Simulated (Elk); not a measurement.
In: equation of state with LDA

The system is In.

```
CELL_PARAMETERS angstrom
-1.88253 1.88253 1.88253
1.88253 -1.88253 1.88253
1.88253 1.88253 -1.88253
ATOMIC_POSITIONS crystal
In 0.00000 0.00000 0.00000
```

This isn't the form of In at room conditions, which is tetragonal.

* Program: Elk 11.2.3 (patched build)
* Task: equation of state
* Functional: LDA
* Potentials or basis: APW+lo converged
* rgkmax: 10
* k mesh: 10 × 10 × 10
* Occupations: fermi-dirac, width 0.05 eV
* Spin: no spin polarisation

```yaml
Equilibrium_volume: "24.79 Å³/atom (rough: see the caveat)"
Bulk_modulus: 45 GPa (rough)
```

Energy against volume, from the lowest point:
```csv
volume (Å³/atom),energy (meV/atom)
25.085,0.00
25.618,3.19
26.152,9.07
26.686,17.38
27.220,27.89
27.753,40.27
28.287,54.45
```

All runs of the series together: 110 s on 2 threads of Arm Neoverse V1, with other jobs on the host.

Caveat: the minimum lies near or beyond the end of the volumes run.
